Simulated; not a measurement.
## Field gradients of MgSc2S4 from run to run

Cell of run 1: a computed structure from the Materials Project (it need not be an observed phase), taken as it stands.

Space group Fd-3m:1 (No. 227); a = 10.6707 Å.

```
site  Wyckoff  site symmetry       x       y       z
  Mg       8b           -43m  0.0000  0.0000  0.5000
  Sc      16c           .-3m  0.6250  0.6250  0.1250
   S      32e            .3m  0.3827  0.6173  0.1173
```

One atom of each set is listed; the run and its k-mesh use a cell of 14 atoms with edges of 7.55, 7.55, 7.55 Å.

All runs are DFT with the program (plane waves and PAW, scalar-relativistic unless spin–orbit coupling is named, Γ-centred meshes, Fermi–Dirac smearing where given) in this cell.

Run 1: PBE, atoms as given; 420 eV, 5×5×5 k-points, smearing 0.02 eV.
Run 2: r2SCAN, atoms as given; 500 eV, 5×5×5 k-points, smearing 0.02 eV.
Run 3: PBE, gradients read without the response of the cores, atoms as given; 420 eV, 5×5×5 k-points, smearing 0.02 eV.

| run | S V_zz (η) |
| --- | --- |
| 1 | 1.95 (0.00) |
| 2 | ? |
| 3 | 1.91 (0.00) |

V_zz in 10²¹ V/m²; 1 of the 3 sets of like atoms are followed.

Question: Estimate the row of run 2.

Answer: S: 1.68 (0.00). It lies nearest to run 3, from whose tensors on these sites it differs by 0.23 at most (largest principal value of the difference, on S). Taken one at a time, the functional (r2SCAN with its higher cutoff) moves the tensors on these sites by up to 0.27 (largest principal value of the change, on S), the response of the cores by 0.04 (S).

Run times: 3 timed runs behind this (inputs of 14 atoms) needed 18 to 35 s of wall time each, on one thread of Arm Neoverse V2. Launch command: `dft run input.yaml --threads 1 --pin off --max-ram 2560MiB --backend cpu --events-out ev --progress --plain --runs-dir out`. The hosts were shared with other jobs. The program was a development build.
